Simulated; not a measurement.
## Ra: a sweep of one setting

```xyz
1
Lattice="-2.5740 2.5740 2.5740 2.5740 -2.5740 2.5740 2.5740 2.5740 -2.5740" Properties=species:S:1:pos:R:3 pbc="T T T"
Ra    0.0000    0.0000    0.0000
```

The cell is COD entry 1509139, as deposited and not checked against the literature; nothing was relaxed.

Spin–orbit coupling is left out, though it moves levels of the heavy atoms by tenths of an eV or more.

Theory: DFT, PBE, all-electron LAPW, scalar-relativistic.

Sampling and basis: a Γ-centred 11×11×11 k mesh, Fermi–Dirac smearing of 0.03 eV, basis error target 0.25 meV/atom, no spin polarisation. One setting is then changed at a time.

```
basis error target (meV/atom)  free energy less the base's (meV/atom)  P (GPa)  cutoff chosen (eV)
                  0.25 (base)                                     0.0     0.27                  85
                            3                                       ?     0.27                  62
                           10                                       ?     0.28                  52
                           30                                     7.4     0.29                  43
                          0.1                                     0.0     0.27                  94
```

**Question.** Give the missing entry: row "10", column "free energy less the base's (meV/atom)".

**Answer.** 2.4.

**Question.** Fill in "free energy less the base's (meV/atom)" for the row "3".

**Answer.** 0.7.

Timing: 5 timed runs behind this needed 1.6 to 14 s of wall time each (median 2.5 s), on one thread (processor not recorded). The program was a development build.
